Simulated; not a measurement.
YC2:

```
CELL_PARAMETERS angstrom
-1.83855 1.83855 3.09410
1.83855 -1.83855 3.09410
1.83855 1.83855 -3.09410
ATOMIC_POSITIONS crystal
Y 0.00000 0.00000 0.00000
C 0.60490 0.60490 0.00000
C 0.39510 0.39510 0.00000
```

Base run:

```yaml
Program: an electronic-structure code
Functional: r2SCAN
Potentials_or_basis: built-in PAW
Cutoff: 500 eV
Density_cutoff: 2000 eV
k_mesh: 10 × 10 × 10
Occupations: fermi-dirac, width 0.05 eV
Spin: no spin polarisation
Hubbard_terms: Y d U = 2 eV
```

Its results: band gap on the k mesh none (metal or under the smearing width); pressure 1.6 GPa; largest force 0.203 eV/Å.

Question: The run is repeated on the same cell with these changes: hubbard terms from Y d U = 2 eV to none; hubbard projectors from ortho-atomic (the default) to none. What comes out?

Answer: Band gap on the k mesh none (metal or under the smearing width); pressure -0.6 GPa; largest force 0.349 eV/Å.

Caveats: the PAW data sets come from PBE, with cores solved anew for the run's functional, which leaves a small shift of forces and pressure; U without spin polarisation on a metal has little footing (some runs); the U is typed as a test and isn't derived for this compound (some runs).

Not every run made on this cell is shown here.

Wall-clock times with 3 atoms in the input: r2SCAN band structure, 7.1 s; r2SCAN+U band structure, 7.6 s. They ran on 2 threads of Arm Neoverse V2. The times give a sense of scale, and aren't a controlled comparison. The hosts were shared, and the program was a development build.
